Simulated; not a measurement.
What strain does to ZnCdTe2 (R3m)

A 4-atom cell of ZnCdTe2 (R3m) from a materials database, relaxed with r2SCAN. The symmetry is R3m (No. 160, trigonal); conventional cell a = 4.471 Å, c = 22.070 Å, 31.84 Å³ an atom. Zn is surrounded by 4 Te at 2.64–2.70 Å; Cd is surrounded by 4 Te at 2.80–2.83 Å; Te is surrounded by 3 Zn at 2.70 Å and 1 Cd at 2.83 Å; Te is surrounded by 1 Zn at 2.64 Å and 3 Cd at 2.80 Å.

The axes x, y and z are those of this cell:
```yaml
crystal:
  lattice:
    - [2.23565, 1.29076, 7.35671]
    - [-2.23565, 1.29076, 7.35671]
    - [0.00000, -2.58151, 7.35671]
  atoms:
    - { symbol: Zn, position: [0.50048, 0.50048, 0.50048] }
    - { symbol: Cd, position: [0.99844, 0.99844, 0.99844] }
    - { symbol: Te, position: [0.87043, 0.87043, 0.87043] }
    - { symbol: Te, position: [0.38065, 0.38065, 0.38065] }
```

Unstrained: The PBE gap is direct at Γ: 0.714 eV. The r2SCAN gap is direct at Γ: 1.218 eV. HSE06 gives a direct gap of 1.640 eV at Γ. Meshes: PBE 6×6×6, r2SCAN 6×6×6, HSE06 4×4×4. Strains are changes of length per length. After each strain the atoms were relaxed again with r2SCAN within the symmetry that the strain leaves, so tilts or polar shifts that break it weren't tested; points keep the names that they have in the unstrained zone. No spin polarisation and no zero-point or thermal motion.

Changes of the least gap in eV (an overlap counts as a negative gap):

| strain | volume change (%) | space group | PBE | r2SCAN | HSE06 | energy rise, r2SCAN (meV/atom) |
| --- | --- | --- | --- | --- | --- | --- |
| isotropic -3.34 % on every length | -9.7 | R3m | +0.316 | +0.327 | +0.355 | 49.3 |
| uniaxial +0.66 % along y | +0.7 | Cm | -0.028 | -0.031 | -0.032 | 0.3 |
| uniaxial -0.98 % along z | -1.0 | R3m | +0.051 | +0.049 | +0.053 | 0.8 |
| uniaxial -5.69 % along x | -5.7 | Cm | -0.093 | -0.091 | -0.089 | 24.7 |

Isotropic -3.34 % on every length. HSE06: the gap goes from 1.640 to 1.995 eV (+0.355 eV); with r2SCAN the top three valence levels at Γ, grouped 2+1 from the top over 150 meV, become 2+1 over 187 meV. Stress change with r2SCAN, compression positive: xx +5.53, yy +5.53, zz +5.88 GPa. For HSE06, dE_g/d ln V = -3.5 eV over this step.

Uniaxial +0.66 % along y, other directions held. HSE06: the gap goes from 1.640 to 1.608 eV (-0.032 eV); with r2SCAN the top three valence levels at Γ, grouped 2+1 from the top over 150 meV, become 1+1+1 over 145 meV. Stress change with r2SCAN, compression positive: xx -0.20, yy -0.46, zz -0.18, yz -0.04 GPa.

Uniaxial -0.98 % along z, other directions held. HSE06: the gap goes from 1.640 to 1.693 eV (+0.053 eV); with r2SCAN the top three valence levels at Γ, grouped 2+1 from the top over 150 meV, become 2+1 over 99 meV. Stress change with r2SCAN, compression positive: xx +0.28, yy +0.28, zz +0.82 GPa.

Uniaxial -5.69 % along x, other directions held. HSE06: the gap goes from 1.640 to 1.551 eV (-0.089 eV). Stress change with r2SCAN, compression positive: xx +4.56, yy +2.01, zz +1.87, yz -0.36 GPa.

Spin-orbit coupling is left out, which matters wherever the heavy atoms make up the band edges.

The splittings at Γ are without spin-orbit coupling, which regroups them where it is of like size or larger.

Wall-clock times with 4 atoms in the input: PBE single point (5 runs), 5.4 to 13 s each; r2SCAN single point (5 runs), 11 to 21 s each; HSE06 single point (5 runs), 97 s to 2.7 min each. They ran on 4 threads of Arm Neoverse V1. Launch command: `dft run input.yaml --threads 4 --pin off --max-ram 4608MiB --backend cpu --events-out ev --progress --plain --runs-dir out`. Each time covers all that its run computed. The hosts were shared, and the program was a development build.
